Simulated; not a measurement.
# Rh: a line through a two-coordinate scan

How does the energy of Rh (P6_3/mmc, No. 194; 2 atoms in the cell) vary with volume per atom, at c/a of the conventional cell = 1.609?

This is Rh in the hcp structure; at room conditions it is fcc.

Program: an electronic-structure code. Level of theory: DFT PBE, scalar-relativistic, plane waves, PAW. These are calculated values, not measurements.

42 further runs of the same task are left out: 1 that didn't finish, 41 set aside as unsound or not needed.

### Step 1. The starting structure

The structure is hexagonal, space group P6_3/mmc (No. 194). Conventional cell: a = 2.725 Å, b = 2.725 Å, c = 4.385 Å, α = 90.00°, β = 90.00°, γ = 120.00°. Rh (site symmetry -6m2) has 12 Rh at 2.70 to 2.72 Å as nearest neighbours.

Coordinates:

```cif
data_structure
_symmetry_space_group_name_H-M 'P 1'
_symmetry_Int_Tables_number 1
_cell_length_a 2.7249
_cell_length_b 2.7249
_cell_length_c 4.3851
_cell_angle_alpha 90.000
_cell_angle_beta 90.000
_cell_angle_gamma 120.000
_cell_volume 28.20
loop_
_atom_site_label
_atom_site_type_symbol
_atom_site_fract_x
_atom_site_fract_y
_atom_site_fract_z
_atom_site_occupancy
Rh1 Rh 0.66667 0.33333 0.75000 1
Rh2 Rh 0.33333 0.66667 0.25000 1
```

It goes back to an entry of the Materials Project, which need not be the stable form.

This cell was relaxed beforehand with the same method: volume 14.10 Å³/atom, gap on the mesh none (metal).

### Step 2. The scan

The energy is mapped over volume and the cell's shape.

- volume per atom: 9 values from 12.41 to 15.79 Å³
- c/a of the conventional cell: 9 values from 1.427 to 1.815

Nothing else is relaxed (symmetry fixes all fractional coordinates). Energies count from the relaxed crystal. Points are written as (first, second).

### Step 3. The run at (12.41 Å³, 1.609)

input.yaml reads:

```yaml
crystal:
  lattice:
    - [2.6112187484, 0.0, 0.0]
    - [-1.3056093742, 2.261381771, 0.0]
    - [0.0, 0.0, 4.2022282265]
  atoms:
    - { symbol: Rh, position: [0.6666666667, 0.3333333333, 0.75] }
    - { symbol: Rh, position: [0.3333333333, 0.6666666667, 0.25] }
basis:
  ecutwfc: 420
kpoints:
  mp_grid: { grid: [21, 21, 12] }
hamiltonian:
  xc: pbe
  pseudopotentials: { kind: paw, paw: { folder: soft_1 } }
scf:
  occupations: { method: gaussian, width: 0.15 }
output:
  forces: true
  stress: true
  eigenvalues: true
```

On the command line:

```console
$ dft run input.yaml --threads 1 --pin off --max-ram 2048MiB --backend cpu --events-out ev --progress --plain --runs-dir out
```

Standard output, shortened:

```text
Warning: RAYON_NUM_THREADS=1 ignored (pool sized by the plan → 1); use --threads N
[...]
Pseudopotentials: kind: paw
Pseudopotential: Rh, paw, valence charge 17, recommended cutoff 420 eV (normal), <dir>
Functional definition: PBE
[...]
Crystal: 2 atoms, lattice volume = 24.814 Å³
Basis set: ecut = 420 eV, 513 PW (Γ), exchange–correlation on 36×36×60 points (8 copies of the dense FFT grid, shifted against one another)
Bands: 21, of which v1, the nominal top of the filled ones, is band 17 counted from 1 (16 counted from 0)
Symmetry: 24 space group operations
Space group: P63/mmc (ITA 194), of the structure as read, at distance tolerance 2.9e-5 Å
k-points: 336 of 5292
[...]
SCF iter   1: F=—  HF=-12806.208647 eV  |F-HF|=—  |Δ(HF+E_count)|=         —  Δρ=1.08e-1  dr2=2.62e0  ethr=3.10e-3  ⟨swp⟩=4.5  Hψ=26794  notcnv=0
[...]
SCF iter   6: F=-12805.394995 eV  HF=-12805.394995 eV  |F-HF|=1.47e-8  |Δ(HF+E_count)|=   2.25e-7  Δρ=1.60e-5  dr2=2.55e-8  ethr=2.94e-10  ⟨swp⟩=5.1  Hψ=28393  notcnv=0
[...]
SCF converged after 6 iterations
Free energy (F): -12805.394995 eV
[...]
E sigma→0 (E₀):  -12805.380176 eV
Entropy (-TS):   -0.029638 eV (-14.819 meV/atom)
Fermi energy:    25.646522 eV
[...]
--- Forces (eV/Å), atoms counted from 1 ---
  atom   1  Rh    -0.00000000    -0.00000000     0.00000000
  atom   2  Rh     0.00000000     0.00000000    -0.00000000
[...]
--- Stress (GPa, compression-positive) ---
       44.538075       0.000000      -0.000000
        0.000000      44.538075      -0.000000
       -0.000000      -0.000000      46.907320
  P = ⅓ Tr σ = 45.3278 GPa (453.278 kbar)
--- Band table (eV; the first three rows and the last of 336) ---
  k-point 0: bands = ["-53.6802", "-53.4933", "-22.0697", "-21.1386", "-21.1386", "-20.9911", "-20.9858", "-20.9858", "16.8004", "18.4830", "22.0283", "22.0503", "22.0503", "22.6868", "22.6868", "23.3428", "23.3428", "25.7885", "25.7885", "26.3162", "35.4321"]
[...]
```

Wall time 3.2 s (1 thread of AMD EPYC 9R45 (Zen 5), shared host); peak memory 0.44 GiB.

Energy on the map's scale: 211 meV/atom.

### Step 4. Grid point (12.83 Å³, 1.609)

input.yaml, as its differences from that of step 3:

```diff
@@ -2,5 +2,5 @@
   lattice:
-    - [2.6112187484, 0.0, 0.0]
-    - [-1.3056093742, 2.261381771, 0.0]
-    - [0.0, 0.0, 4.2022282265]
+    - [2.6405630796, 0.0, 0.0]
+    - [-1.3202815398, 2.2867947072, 0.0]
+    - [0.0, 0.0, 4.2494519901]
   atoms:
```

On the command line:

```console
$ dft run input.yaml --threads 1 --pin off --max-ram 2048MiB --backend cpu --events-out ev --progress --plain --runs-dir out
```

Standard output, shortened:

```text
[...]
SCF converged after 6 iterations
Free energy (F): -12805.594658 eV
[...]
E sigma→0 (E₀):  -12805.578873 eV
Entropy (-TS):   -0.031571 eV (-15.786 meV/atom)
Fermi energy:    24.589832 eV
[...]
--- Forces (eV/Å), atoms counted from 1 ---
  atom   1  Rh    -0.00000000    -0.00000000     0.00000000
  atom   2  Rh    -0.00000000     0.00000000     0.00000000
[...]
--- Stress (GPa, compression-positive) ---
       30.147278      -0.000000      -0.000000
        0.000000      30.147278      -0.000000
       -0.000000      -0.000000      31.945271
  P = ⅓ Tr σ = 30.7466 GPa (307.466 kbar)
--- Band table (eV; the first three rows and the last of 336) ---
  k-point 0: bands = ["-54.6125", "-54.4504", "-22.9459", "-22.1122", "-22.1122", "-21.9820", "-21.9747", "-21.9747", "16.0029", "17.7460", "21.1566", "21.1814", "21.1814", "21.7830", "21.7830", "22.4053", "22.4053", "24.7276", "24.7276", "25.2846", "34.0062"]
[...]
```

Run time: 2.9 s. Hardware: 1 thread of AMD EPYC 9R45 (Zen 5), shared host; peak memory 0.47 GiB.

On the map this point reads 111 meV/atom.

### Step 5. The run at (13.25 Å³, 1.609)

input.yaml, as its differences from that of step 4:

```diff
@@ -2,5 +2,5 @@
   lattice:
-    - [2.6405630796, 0.0, 0.0]
-    - [-1.3202815398, 2.2867947072, 0.0]
-    - [0.0, 0.0, 4.2494519901]
+    - [2.6692693143, 0.0, 0.0]
+    - [-1.3346346572, 2.3116550357, 0.0]
+    - [0.0, 0.0, 4.2956488665]
   atoms:
```

On the command line:

```console
$ dft run input.yaml --threads 1 --pin off --max-ram 2048MiB --backend cpu --events-out ev --progress --plain --runs-dir out
```

Standard output, shortened:

```text
[...]
SCF converged after 6 iterations
Free energy (F): -12805.724003 eV
[...]
E sigma→0 (E₀):  -12805.707221 eV
Entropy (-TS):   -0.033564 eV (-16.782 meV/atom)
Fermi energy:    23.600381 eV
[...]
--- Forces (eV/Å), atoms counted from 1 ---
  atom   1  Rh     0.00000000    -0.00000000     0.00000000
  atom   2  Rh    -0.00000000     0.00000000     0.00000000
[...]
--- Stress (GPa, compression-positive) ---
       18.171523       0.000000       0.000000
        0.000000      18.171523       0.000000
        0.000000       0.000000      19.486274
  P = ⅓ Tr σ = 18.6098 GPa (186.098 kbar)
--- Band table (eV; the first three rows and the last of 336) ---
  k-point 0: bands = ["-55.4880", "-55.3470", "-23.7719", "-23.0234", "-23.0234", "-22.9084", "-22.8993", "-22.8993", "15.2623", "17.0545", "20.3378", "20.3648", "20.3648", "20.9343", "20.9343", "21.5255", "21.5255", "23.7339", "23.7339", "24.3251", "32.6726"]
[...]
```

Wall time 4.2 s (1 thread of AMD EPYC 9R45 (Zen 5), shared host); peak memory 0.48 GiB.

On the map this point reads 46 meV/atom.

### Step 6. Point (13.68 Å³, 1.609)

input.yaml, as its differences from that of step 5:

```diff
@@ -2,5 +2,5 @@
   lattice:
-    - [2.6692693143, 0.0, 0.0]
-    - [-1.3346346572, 2.3116550357, 0.0]
-    - [0.0, 0.0, 4.2956488665]
+    - [2.6973710492, 0.0, 0.0]
+    - [-1.3486855246, 2.3359918521, 0.0]
+    - [0.0, 0.0, 4.3408729228]
   atoms:
```

On the command line:

```console
$ dft run input.yaml --threads 1 --pin off --max-ram 2048MiB --backend cpu --events-out ev --progress --plain --runs-dir out
```

Standard output, shortened:

```text
[...]
SCF converged after 6 iterations
Free energy (F): -12805.794787 eV
[...]
E sigma→0 (E₀):  -12805.776981 eV
Entropy (-TS):   -0.035613 eV (-17.807 meV/atom)
Fermi energy:    22.672199 eV
[...]
--- Forces (eV/Å), atoms counted from 1 ---
  atom   1  Rh     0.00000000    -0.00000000     0.00000000
  atom   2  Rh     0.00000000     0.00000000     0.00000000
[...]
--- Stress (GPa, compression-positive) ---
        8.208804      -0.000000       0.000000
       -0.000000       8.208804       0.000000
        0.000000       0.000000       9.109632
  P = ⅓ Tr σ = 8.5091 GPa (85.091 kbar)
--- Band table (eV; the first three rows and the last of 336) ---
  k-point 0: bands = ["-56.3113", "-56.1882", "-24.5515", "-23.8777", "-23.8777", "-23.7761", "-23.7655", "-23.7655", "14.5728", "16.4046", "19.5671", "19.5961", "19.5961", "20.1361", "20.1361", "20.6985", "20.6985", "22.8013", "22.8013", "23.4300", "31.4234"]
[...]
```

It took 4.1 s on 1 thread of AMD EPYC 9R45 (Zen 5), shared host; peak memory 0.48 GiB.

Energy on the map's scale: 11 meV/atom.

### Step 7. The run at (14.52 Å³, 1.609)

input.yaml, as its differences from that of step 6:

```diff
@@ -2,5 +2,5 @@
   lattice:
-    - [2.6973710492, 0.0, 0.0]
-    - [-1.3486855246, 2.3359918521, 0.0]
-    - [0.0, 0.0, 4.3408729228]
+    - [2.751818819, 0.0, 0.0]
+    - [-1.3759094095, 2.3831450039, 0.0]
+    - [0.0, 0.0, 4.4284955914]
   atoms:
```

On the command line:

```console
$ dft run input.yaml --threads 1 --pin off --max-ram 2048MiB --backend cpu --events-out ev --progress --plain --runs-dir out
```

Standard output, shortened:

```text
Warning: RAYON_NUM_THREADS=1 ignored (pool sized by the plan → 1); use --threads N
[...]
Pseudopotentials: kind: paw
Pseudopotential: Rh, paw, valence charge 17, recommended cutoff 420 eV (normal), <dir>
Functional definition: PBE
[...]
Crystal: 2 atoms, lattice volume = 29.042 Å³
Basis set: ecut = 420 eV, 573 PW (Γ), exchange–correlation on 40×40×60 points (8 copies of the dense FFT grid, shifted against one another)
Bands: 21, of which v1, the nominal top of the filled ones, is band 17 counted from 1 (16 counted from 0)
Symmetry: 24 space group operations
Space group: P63/mmc (ITA 194), of the structure as read, at distance tolerance 3.1e-5 Å
k-points: 336 of 5292
[...]
SCF iter   1: F=—  HF=-12806.733617 eV  |F-HF|=—  |Δ(HF+E_count)|=         —  Δρ=1.05e-1  dr2=3.21e0  ethr=3.10e-3  ⟨swp⟩=4.4  Hψ=26339  notcnv=0
[...]
SCF iter   6: F=-12805.798530 eV  HF=-12805.798530 eV  |F-HF|=5.57e-8  |Δ(HF+E_count)|=   6.77e-7  Δρ=2.56e-5  dr2=8.21e-8  ethr=2.94e-10  ⟨swp⟩=3.0  Hψ=30501  notcnv=0
the search or the solves at the SCF's close seem to have found levels that the self-consistency loop had missed (the run counts 1). By its estimate they hold under 1e-12 electrons; where the run keeps them, the occupations were computed again with them
[...]
SCF converged after 6 iterations
Free energy (F): -12805.798530 eV
[...]
E sigma→0 (E₀):  -12805.778591 eV
Entropy (-TS):   -0.039877 eV (-19.939 meV/atom)
Fermi energy:    20.980882 eV
[...]
--- Forces (eV/Å), atoms counted from 1 ---
  atom   1  Rh     0.00000000     0.00000000     0.00000000
  atom   2  Rh     0.00000000    -0.00000000    -0.00000000
[...]
--- Stress (GPa, compression-positive) ---
       -6.933884       0.000000      -0.000000
        0.000000      -6.933884      -0.000000
       -0.000000      -0.000000      -6.678905
  P = ⅓ Tr σ = -6.8489 GPa (-68.489 kbar)
--- Band table (eV; the first three rows and the last of 336) ---
[... band rows left out ...]
[...]
```

Wall time 4.3 s (1 thread of AMD EPYC 9R45 (Zen 5), shared host); peak memory 0.48 GiB.

That is 9 meV/atom from the zero.

### Step 8. The run at (14.94 Å³, 1.609)

input.yaml, as its differences from that of step 7:

```diff
@@ -2,5 +2,5 @@
   lattice:
-    - [2.751818819, 0.0, 0.0]
-    - [-1.3759094095, 2.3831450039, 0.0]
-    - [0.0, 0.0, 4.4284955914]
+    - [2.7782838486, 0.0, 0.0]
+    - [-1.3891419243, 2.4060643918, 0.0]
+    - [0.0, 0.0, 4.4710857016]
   atoms:
@@ -21 +21,5 @@
   eigenvalues: true
+  write_density: true
+  write_potential: true
+  elf: true
+  volumetric_format: npy
```

On the command line:

```console
$ dft run input.yaml --threads 1 --pin off --max-ram 2048MiB --backend cpu --events-out ev --progress --plain --runs-dir out
```

Standard output, shortened:

```text
Warning: RAYON_NUM_THREADS=1 ignored (pool sized by the plan → 1); use --threads N
[...]
Pseudopotentials: kind: paw
Pseudopotential: Rh, paw, valence charge 17, recommended cutoff 420 eV (normal), <dir>
Functional definition: PBE
[...]
Crystal: 2 atoms, lattice volume = 29.888 Å³
Basis set: ecut = 420 eV, 579 PW (Γ), exchange–correlation on 40×40×60 points (8 copies of the dense FFT grid, shifted against one another)
Bands: 21, of which v1, the nominal top of the filled ones, is band 17 counted from 1 (16 counted from 0)
Symmetry: 24 space group operations
Space group: P63/mmc (ITA 194), of the structure as read, at distance tolerance 3.1e-5 Å
k-points: 336 of 5292
[...]
SCF iter   1: F=—  HF=-12806.690055 eV  |F-HF|=—  |Δ(HF+E_count)|=         —  Δρ=1.04e-1  dr2=3.28e0  ethr=3.10e-3  ⟨swp⟩=4.4  Hψ=26250  notcnv=0
[...]
SCF iter   6: F=-12805.746634 eV  HF=-12805.746634 eV  |F-HF|=4.33e-8  |Δ(HF+E_count)|=   9.54e-8  Δρ=2.18e-5  dr2=6.02e-8  ethr=2.94e-10  ⟨swp⟩=8.0  Hψ=45316  notcnv=0
[...]
SCF converged after 6 iterations
Free energy (F): -12805.746634 eV
[...]
E sigma→0 (E₀):  -12805.725585 eV
Entropy (-TS):   -0.042098 eV (-21.049 meV/atom)
Fermi energy:    20.206833 eV
[...]
--- Forces (eV/Å), atoms counted from 1 ---
  atom   1  Rh    -0.00000000    -0.00000000     0.00000000
  atom   2  Rh     0.00000000     0.00000000     0.00000000
[...]
--- Stress (GPa, compression-positive) ---
      -12.627777       0.000000       0.000000
        0.000000     -12.627777       0.000000
        0.000000       0.000000     -12.623986
  P = ⅓ Tr σ = -12.6265 GPa (-126.265 kbar)
--- Band table (eV; the first three rows and the last of 336) ---
  k-point 0: bands = ["-58.5055", "-58.4222", "-26.6428", "-26.1437", "-26.1437", "-26.0735", "-26.0597", "-26.0597", "12.7645", "14.6716", "17.5087", "17.5419", "17.5419", "18.0060", "18.0060", "18.4937", "18.4937", "20.3231", "20.3231", "21.0765", "28.1140"]
[...]
```

Wall time 4.2 s (1 thread of AMD EPYC 9R45 (Zen 5), shared host); peak memory 0.47 GiB.

Density in a lattice plane of the grid's cell (edges 2.78 and 4.47 Å, at 0.333 of the third edge), which holds Rh.

Ten even steps from '0' (0.22 e/Å³) to '9' (13.91 e/Å³):
```
00000000000000
00000001222100
00000012455420
00000024788631
00000025899741
00000024788631
00000012455420
00000001222100
00000000000000
00000000000000
00000000000000
00000000000000
00000000000000
00110000000000
00110000000000
00110000000000
00000000000000
00000000000000
00000000000000
00000000000000
```
Columns run along the first of these edges and rows up along the second, over one cell in 14 and 20 even steps from the bottom left corner. Atoms in the plane (fractional): Rh at (0.67, 0.75).

ELF in the same plane.

Ten even steps from ' ' (0.19) to '@' (0.76):
```
              ..::::::....  
            ::==++****++--..
..        ..==**%%%%%%##**--
..  ..    ::**%%@@@@@@%%##++
::  ..    --**%%@@@@@@@@##++
::  ..    ::**%%@@@@@@%%##++
..        ..==**%%%%%%##**--
            ::==++****++--..
              ..::::::::..  
                            
                            
                ........    
....::::....      ....      
::--------..                
::--====--::                
..------::..                
....::::....      ....      
                ........    
            ..          ..  
                            
```
Columns run along the first of these edges and rows up along the second, over one cell in 14 and 20 even steps from the bottom left corner. Atoms in the plane (fractional): Rh at (0.67, 0.75).

Both are smooth fields of the valence electrons: close to the nuclei they are not physical.

That is 35 meV/atom from the zero.

### Step 9. Point (15.37 Å³, 1.609)

input.yaml, as its differences from that of step 8:

```diff
@@ -2,5 +2,5 @@
   lattice:
-    - [2.7782838486, 0.0, 0.0]
-    - [-1.3891419243, 2.4060643918, 0.0]
-    - [0.0, 0.0, 4.4710857016]
+    - [2.8042540664, 0.0, 0.0]
+    - [-1.4021270332, 2.4285552602, 0.0]
+    - [0.0, 0.0, 4.5128795124]
   atoms:
@@ -21,5 +21 @@
   eigenvalues: true
-  write_density: true
-  write_potential: true
-  elf: true
-  volumetric_format: npy
```

On the command line:

```console
$ dft run input.yaml --threads 1 --pin off --max-ram 2048MiB --backend cpu --events-out ev --progress --plain --runs-dir out
```

Standard output, shortened:

```text
Warning: RAYON_NUM_THREADS=1 ignored (pool sized by the plan → 1); use --threads N
[...]
Pseudopotentials: kind: paw
Pseudopotential: Rh, paw, valence charge 17, recommended cutoff 420 eV (normal), <dir>
Functional definition: PBE
[...]
Crystal: 2 atoms, lattice volume = 30.734 Å³
Basis set: ecut = 420 eV, 603 PW (Γ), exchange–correlation on 40×40×64 points (8 copies of the dense FFT grid, shifted against one another)
Bands: 21, of which v1, the nominal top of the filled ones, is band 17 counted from 1 (16 counted from 0)
Symmetry: 24 space group operations
Space group: P63/mmc (ITA 194), of the structure as read, at distance tolerance 3.1e-5 Å
k-points: 336 of 5292
[...]
SCF iter   1: F=—  HF=-12806.614494 eV  |F-HF|=—  |Δ(HF+E_count)|=         —  Δρ=1.03e-1  dr2=3.35e0  ethr=3.10e-3  ⟨swp⟩=4.4  Hψ=26186  notcnv=0
[...]
SCF iter   6: F=-12805.666973 eV  HF=-12805.666973 eV  |F-HF|=7.61e-9  |Δ(HF+E_count)|=   5.25e-8  Δρ=8.30e-6  dr2=1.06e-8  ethr=2.94e-10  ⟨swp⟩=5.0  Hψ=28295  notcnv=0
[...]
SCF converged after 6 iterations
Free energy (F): -12805.666973 eV
[...]
E sigma→0 (E₀):  -12805.644787 eV
Entropy (-TS):   -0.044373 eV (-22.186 meV/atom)
Fermi energy:    19.476010 eV
[...]
--- Forces (eV/Å), atoms counted from 1 ---
  atom   1  Rh     0.00000000    -0.00000000     0.00000000
  atom   2  Rh     0.00000000     0.00000000     0.00000000
[...]
--- Stress (GPa, compression-positive) ---
      -17.325554       0.000000       0.000000
       -0.000000     -17.325554       0.000000
        0.000000       0.000000     -17.536116
  P = ⅓ Tr σ = -17.3957 GPa (-173.957 kbar)
--- Band table (eV; the first three rows and the last of 336) ---
  k-point 0: bands = ["-59.1575", "-59.0840", "-27.2682", "-26.8143", "-26.8143", "-26.7525", "-26.7378", "-26.7378", "12.2346", "14.1557", "16.8951", "16.9293", "16.9293", "17.3718", "17.3718", "17.8378", "17.8378", "19.5882", "19.5882", "20.3846", "27.1354"]
[...]
```

It took 3.3 s on 1 thread of AMD EPYC 9R45 (Zen 5), shared host; peak memory 0.49 GiB.

Energy on the map's scale: 75 meV/atom.

### Step 10. The run at (15.79 Å³, 1.609)

input.yaml, as its differences from that of step 9:

```diff
@@ -2,5 +2,5 @@
   lattice:
-    - [2.8042540664, 0.0, 0.0]
-    - [-1.4021270332, 2.4285552602, 0.0]
-    - [0.0, 0.0, 4.5128795124]
+    - [2.8297519719, 0.0, 0.0]
+    - [-1.414875986, 2.450637094, 0.0]
+    - [0.0, 0.0, 4.553913232]
   atoms:
```

On the command line:

```console
$ dft run input.yaml --threads 1 --pin off --max-ram 2048MiB --backend cpu --events-out ev --progress --plain --runs-dir out
```

Standard output, shortened:

```text
[...]
SCF converged after 8 iterations
Free energy (F): -12805.564409 eV
[...]
E sigma→0 (E₀):  -12805.541060 eV
Entropy (-TS):   -0.046697 eV (-23.349 meV/atom)
Fermi energy:    18.784952 eV
[...]
--- Forces (eV/Å), atoms counted from 1 ---
  atom   1  Rh     0.00000000    -0.00000000     0.00000000
  atom   2  Rh     0.00000000     0.00000000     0.00000000
[...]
--- Stress (GPa, compression-positive) ---
      -21.186530      -0.000000       0.000000
       -0.000000     -21.186530      -0.000000
        0.000000      -0.000000     -21.577807
  P = ⅓ Tr σ = -21.3170 GPa (-213.170 kbar)
--- Band table (eV; the first three rows and the last of 336) ---
  k-point 0: bands = ["-59.7745", "-59.7095", "-27.8615", "-27.4480", "-27.4480", "-27.3936", "-27.3783", "-27.3783", "11.7362", "13.6668", "16.3135", "16.3486", "16.3486", "16.7708", "16.7708", "17.2166", "17.2166", "18.8932", "18.8932", "19.7332", "26.2114"]
[...]
```

Run time: 3.7 s. Hardware: 1 thread of AMD EPYC 9R45 (Zen 5), shared host; peak memory 0.49 GiB.

On the map this point reads 126 meV/atom.

### Step 11. Results

| volume per atom (Å³) | step | energy (meV/atom) | slope (meV/atom per Å³) | pressure (GPa) |
| --- | --- | --- | --- | --- |
| 12.41 | 3 | 211 | −283 | 45 |
| 12.83 | 4 | 111 | −192 | 31 |
| 13.25 | 5 | 46 | −116 | 19 |
| 13.68 | 6 | 11 | −53 | 9 |
| 14.10 | – | 0 | −1 | 0 |
| 14.52 | 7 | 9 | 43 | −7 |
| 14.94 | 8 | 35 | 79 | −13 |
| 15.37 | 9 | 75 | 109 | −17 |
| 15.79 | 10 | 126 | 133 | −21 |

Energies count from the relaxed crystal. Rows without a step come from runs not printed here or follow by symmetry. Slopes come from the forces (and the stress, where the cell changes), not from differences of energies.

**Reading.** The lowest point of the line is at 14.10 Å³, 0 meV/atom from the zero. Energies and slopes round the minimum, fitted together, put the minimum at 14.105 Å³, with a curvature of about 110 meV/atom per (Å³)². V·d²E/dV² there is about 250 GPa, a bulk modulus under this line's constraint. The well is lopsided: two grid steps out, the energy rises by 46 meV/atom towards smaller values and 35 meV/atom towards larger ones. The highest point computed, at 12.41 Å³, lies 211 meV/atom above the lowest. This is one cut through a surface in two coordinates; it holds the lowest point sampled, which need not be a minimum.
